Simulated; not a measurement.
Crystal: ZrSe3.

```
CELL_PARAMETERS angstrom
5.41090 0.00000 0.00000
0.00000 3.74880 0.00000
-1.22942 0.00000 9.36363
ATOMIC_POSITIONS crystal
Zr 0.71500 0.75000 0.34400
Zr 0.28500 0.25000 0.65600
Se 0.11200 0.75000 0.83100
Se 0.88800 0.25000 0.16900
Se 0.54400 0.75000 0.82600
Se 0.45600 0.25000 0.17400
Se 0.23800 0.75000 0.44600
Se 0.76200 0.25000 0.55400
```

Base run:

```yaml
Program: an electronic-structure code
Functional: PBEsol
Potentials_or_basis: built-in PAW
Cutoff: "420 eV (not typed: the program's choice for these potentials)"
k_mesh: 5 × 7 × 3
Occupations: fermi-dirac, width 0.05 eV
Spin: no spin polarisation
Hubbard_terms: Zr d U = 5 eV
```

Its results: band gap on the k mesh 0.72 eV, indirect (least direct gap 0.97 eV); pressure 2.7 GPa; largest force 0.468 eV/Å.

**Question.** The run is repeated on the same cell with these changes: hubbard terms from Zr d U = 5 eV to Zr d U = 2 eV. What comes out?

**Answer.** Band gap on the k mesh 0.63 eV, indirect (least direct gap 0.90 eV); pressure 0.7 GPa; largest force 0.329 eV/Å.

Caveats: the k mesh misses the band edges, so the gap on the mesh is wider than the one along the path; this functional lacks dispersion, which binds the layers, so the pressure and a relaxed spacing across them are unreliable; the PAW data sets come from PBE, with cores solved anew for the run's functional, which leaves a small shift of forces and pressure.

Of two timed runs behind this (PBEsol+U band structure; inputs of 8 atoms), the shorter took 25 s of wall time and the longer 29 s, on 4 threads of Arm Neoverse V1. Launch command: `dft run input.yaml --threads 4 --pin off --max-ram 11264MiB --backend cpu --events-out ev --progress --plain --runs-dir out`. The hosts were shared, so the times are rough. The program was a development build.
